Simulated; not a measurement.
**NaCl: a single-point run**

Aim: a sound single-point run of NaCl. The structure is shown as the input types it.

The COD entry's cell or inner coordinates are ideal or old and differ from later refinements, so a difference from it is no clean test against experiment.

Computed with an electronic-structure code (Kohn-Sham DFT, with the functional, basis and potentials that each input names (as first typed), unless a step's input says otherwise).

## Step 1: The system as given

The structure is cubic, space group Fm-3m (No. 225). The conventional cell has a = 5.464 Å, b = 5.464 Å, c = 5.464 Å, α = 90.00°, β = 90.00°, γ = 90.00°. Around Na (site symmetry m-3m) lie 6 Cl at 2.73 Å. Cl (site symmetry m-3m) has 6 Na at 2.73 Å as nearest neighbours.

As a file:

```cif
data_structure
_symmetry_space_group_name_H-M 'Fm-3m'
_symmetry_Int_Tables_number 225
_cell_length_a 5.4644
_cell_length_b 5.4644
_cell_length_c 5.4644
_cell_angle_alpha 90.000
_cell_angle_beta 90.000
_cell_angle_gamma 90.000
_cell_volume 163.16
loop_
_atom_site_label
_atom_site_type_symbol
_atom_site_symmetry_multiplicity
_atom_site_Wyckoff_symbol
_atom_site_fract_x
_atom_site_fract_y
_atom_site_fract_z
_atom_site_occupancy
Na1 Na 4 a 0.00000 0.00000 0.00000 1
Cl1 Cl 4 b 0.50000 0.00000 0.00000 1
```

## Step 2: Input and run

Input file input.yaml:

```yaml
crystal:
  lattice:
    - [0.0, 2.73219360726, 2.73219360726]
    - [2.73219360726, 0.0, 2.73219360726]
    - [2.73219360726, 2.73219360726, 0.0]
  atoms:
    - { symbol: Na, position: [0.0, 0.0, 0.0] }
    - { symbol: Cl, position: [0.5, 0.5, 0.5] }
kpoints:
  mp_grid: { grid: [8, 8, 8] }
scf:
  occupations: { method: fixed }
  max_iter: 60
hamiltonian:
  xc: lda
  pseudopotentials: { kind: all_electron, lapw: { basis_error: 0.001 } }
  hubbard: { sites: [{ species: Cl, l: p, u_eff: 40.0 }] }
output:
  forces: true
  stress: true
  eigenvalues: true
  eigenstates:
    nscf_kmesh: { grid: [12, 12, 12] }
    de_dk: true
    e_range: [-9, 15.07365844852]
  optics:
    e_range: [0, 20]
    de: 0.2
    sigma: 0.15
    bands: { spectra_wanted_up_to: 20 }
    nscf_kmesh: { grid: [12, 12, 12] }
checkpoint:
  write: ck
  write_wavefunctions: false
```

The run is started by

```sh
$ dft run input.yaml --threads 1 --pin off --max-ram 3072MiB --backend cpu --events-out ev --progress --plain --runs-dir out
```

Q: Will this input give a usable result? If not, why, and what should change?

The run converged and reported no error. Convergence says nothing about whether the input makes sense.

Look at the input: hamiltonian.hubbard.sites is [{species: Cl, l: p, u_eff: 40.0}]. A U of this value distorts the shell's occupations and the levels near the Fermi energy.

The test: delete hamiltonian.hubbard.sites.

Of two timed runs behind this (inputs of 2 atoms), the shorter took 26 s of wall time and the longer 34 s, on one thread of Arm Neoverse V1. Of these: LDA band structure, 26 s. The hosts were shared with other jobs. The program was a development build.
